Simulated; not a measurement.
Input, command and steps of a relaxation.

```yaml
crystal:
  lattice:
    - [3.9327002119, 0.0003364058, -0.0005016369]
    - [1.965053149, 3.4071371028, -0.0011200157]
    - [0.0150211159, 0.0255401957, 9.7672203711]
  atoms:
    - { symbol: In, position: [0.3332058898, 0.3341391103, 0.8106063657] }
    - { symbol: In, position: [0.6667941102, 0.6658608897, 0.1893936343] }
    - { symbol: Se, position: [0.0, 0.0, 0.0] }
    - { symbol: Se, position: [0.33341842, 0.3315045025, 0.3236577657] }
    - { symbol: Se, position: [0.66658158, 0.6684954975, 0.6763422343] }
basis:
  ecutwfc: 500
kpoints:
  mp_grid: { grid: [10, 10, 4] }
hamiltonian:
  xc: r2scan
scf:
  occupations: { method: gaussian, width: 0.02 }
output:
  forces: true
  stress: true
  eigenvalues: true
relax:
  adjacent_minimum: "off"
  f_tol: 0.01
  max_steps: 30
  cell: { stress_tol: 0.1, fix: [volume] }
```

```bash
dft run input.yaml --threads 1 --pin off --max-ram 2560MiB --backend cpu --events-out ev --progress --plain --runs-dir out
```

Theory: DFT r2SCAN, scalar-relativistic, plane waves, PAW.

The volume is held at 0.97 times that of the relaxed cell.

Of 4 frames 3 are shown, positions in Å and forces in eV/Å; the SCF threshold varies from step to step. Steps run on the plane waves of an earlier cell, with a Pulay correction in the pressure. The basis is chosen afresh for the last frame, the zero of the energies, and at times for earlier ones too; energy and pressure step there, also at an unchanged geometry. The mark taken_back stands on steps that the optimiser undid.

```xyz
5
Lattice="3.9327 0.0003 -0.0005 1.9651 3.4071 -0.0011 0.0150 0.0255 9.7672" Properties=species:S:1:pos:R:3:forces:R:3 pbc="T T T" step=1 free_energy_over_end_meV_per_atom=3.53 pressure_GPa=2.06
In    1.9792    1.1593    7.9168    0.0014    0.0016    0.0946
In    3.9336    2.2737    1.8488   -0.0014   -0.0016   -0.0946
Se    0.0000    0.0000    0.0000    0.0000    0.0000    0.0000
Se    1.9675    1.1379    3.1607    0.0004    0.0009    0.2673
Se    3.9453    2.2952    6.6049   -0.0004   -0.0009   -0.2673
5
Lattice="3.9534 0.0005 -0.0010 1.9755 3.4248 -0.0021 0.0139 0.0234 9.6662" Properties=species:S:1:pos:R:3:forces:R:3 pbc="T T T" step=2 free_energy_over_end_meV_per_atom=9.27 pressure_GPa=-0.83 taken_back
In    1.9887    1.1632    7.7412    0.0005    0.0005   -0.0011
In    3.9541    2.2856    1.9218   -0.0005   -0.0005    0.0011
Se    0.0000    0.0000    0.0000    0.0000    0.0000    0.0000
Se    1.9779    1.1443    3.2981    0.0006    0.0009   -0.4366
Se    3.9649    2.3045    6.3649   -0.0006   -0.0009    0.4366
5
Lattice="3.9591 0.0005 -0.0012 1.9784 3.4299 -0.0025 0.0135 0.0227 9.6377" Properties=species:S:1:pos:R:3:forces:R:3 pbc="T T T" step=4 free_energy_over_end_meV_per_atom=0.00 pressure_GPa=0.65
In    1.9910    1.1639    7.7731    0.0009    0.0010    0.0002
In    3.9600    2.2892    1.8609   -0.0009   -0.0010   -0.0002
Se    0.0000    0.0000    0.0000    0.0000    0.0000    0.0000
Se    1.9809    1.1461    3.1894    0.0005    0.0009   -0.0068
Se    3.9700    2.3070    6.4446   -0.0005   -0.0009    0.0068
```

Time: 2.6 min on 1 thread of AMD EPYC 9R45 96-Core Processor (Zen 5), with other jobs on the host, peak memory 1.4 GiB.

The cell holds layers, and r2SCAN describes their binding at middle range but leaves out its long-range dispersion part.